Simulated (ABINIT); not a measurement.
Crystal: AgAu.

```
Au Ag
1.0
     2.93517    0.00000    0.00000
    -1.46758    2.54193    0.00000
     0.00000    0.00000    4.69691
Au Ag
1 1
Direct
  0.66667 0.33333 0.00000
  0.00000 0.00000 0.50000
```

The cell comes from a database or a generator and needn't be the stable form of this composition.

Base run:

```yaml
Program: ABINIT 10.8.3 (patched build)
Functional: LDA
Potentials_or_basis: PseudoDojo NC SR LDA v0.4.1 standard
Cutoff: 1088 eV
k_mesh: 16 × 16 × 10, shifted
Occupations: cold (ABINIT), width 0.2 eV
Spin: no spin polarisation
```

Its results: pressure -9.9 GPa.

**Question.** The run is repeated on the same cell with these changes: k mesh from 16 × 16 × 10, shifted to 8 × 8 × 4; occupations from cold (ABINIT), width 0.2 eV to fermi-dirac, width 0.05 eV. What comes out?

**Answer.** Pressure -9.5 GPa.

Cost: of two timed runs behind this (inputs of 2 atoms), the shorter took 18 s of wall time and the longer 3.7 min, on 4 MPI ranks of Arm Neoverse V1. Of these: LDA single point, 18 s. The hosts were shared with other jobs, which can slow a run.
